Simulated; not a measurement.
## Telling polymorphs of Li2O apart by ⁷Li

All values are calculated (DFT, PBE, plane waves and PAW, scalar-relativistic, 420 eV cutoff), not measured. Q(⁷Li) = -40.10 mb, I = 3/2. The cells come from the COD and the Materials Project (computed, not necessarily observed phases), with the atoms as given or relaxed (PBE, cell held). Calculated pressures reach 4 GPa in size in them. Spin–orbit coupling is left out.

Question: Rank the structures by their largest ⁷Li |C_Q|, smallest first.
A. Fm-3m, 3 atoms in the cell run; Li site: 4 O at 2.00 Å
B. Pnma, 12 atoms in the cell run; Li sites: (1) 5 O at 1.94–2.39 Å; also 8 Li at 2.30–2.53 Å. (2) 4 O at 1.94–1.96 Å; also 1 O at 3.09 Å.

Answer: A (0 MHz), B (0.131 MHz).

Run times: of two timed runs behind this, the shorter took 1.5 s of wall time and the longer 7.3 s, on one thread of Arm Neoverse V1 or Arm Neoverse V2. Shared hosts; development build.
